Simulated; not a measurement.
## Al2O3: single point with PBE

The system is Al2O3.

```
Al O
1.0
     4.43348   -2.86990    0.00000
     4.43348    2.86990    0.00000
    -2.18855    0.00000    4.65786
Al O
4 6
Cartesian
  6.4838 0.5316 1.9514
  0.1946 -0.5316 2.7064
  5.3895 -0.5316 4.2804
  1.2889 0.5316 0.3775
  1.7649 -0.6086 1.6533
  3.8863 -2.6251 1.1645
  6.0078 -0.6086 0.6756
  4.9135 0.6086 3.0045
  2.7921 2.6251 3.4934
  0.6706 0.6086 3.9822
```

The cell comes from a database or a generator and needn't be the stable form of this composition.

```
Program             : unnamed code
Task                : single point
Functional          : PBE
Potentials or basis : built-in PAW
Cutoff              : 800 eV
Density cutoff      : 3200 eV
k mesh              : 6 × 6 × 6
Occupations         : fermi-dirac, width 0.05 eV
Spin                : no spin polarisation
```

- Pressure: 0.7 GPa
- Largest force: 0.048 eV/Å
- Band gap on the k mesh: 4.60 eV, direct

Forces in eV/Å, atoms in the order of the input:
```
Al   0.008 -0.039  0.019
Al  -0.008  0.039 -0.019
Al   0.008  0.039  0.019
Al  -0.008 -0.039 -0.019
O    0.030 -0.032 -0.019
O    0.000 -0.009  0.000
O   -0.030 -0.032  0.019
O   -0.030  0.032  0.019
O    0.000  0.009  0.000
O    0.030  0.032 -0.019
```

Stress tensor (GPa, compression positive):
```
0.49 0.00 0.16
0.00 0.62 0.00
0.16 0.00 0.85
```

Levels at points of the mesh, in eV from the valence-band top:
```csv
k point,band 22,band 23,band 24,band 25,band 26,band 27
"(0.00, 0.00, 0.00)",-0.60,-0.09,0.00,4.60,8.39,9.30
"(0.00, 0.00, -0.50)",-0.48,-0.37,-0.37,7.11,7.11,8.33
"(0.00, -0.50, 0.00)",-0.71,-0.58,-0.31,6.61,7.66,8.72
"(0.00, -0.50, -0.50)",-0.52,-0.29,-0.24,7.46,7.98,8.43
"(-0.50, -0.50, 0.00)",-0.49,-0.31,-0.26,7.41,7.51,8.70
"(-0.50, -0.50, -0.50)",-0.76,-0.60,-0.60,7.71,7.71,9.08
```

Run time: 16 s on 4 threads of Arm Neoverse V1, on a shared host, peak memory 0.93 GiB.

A k mesh can miss the band edges. As with any semilocal functional, this PBE gap is likely too small.
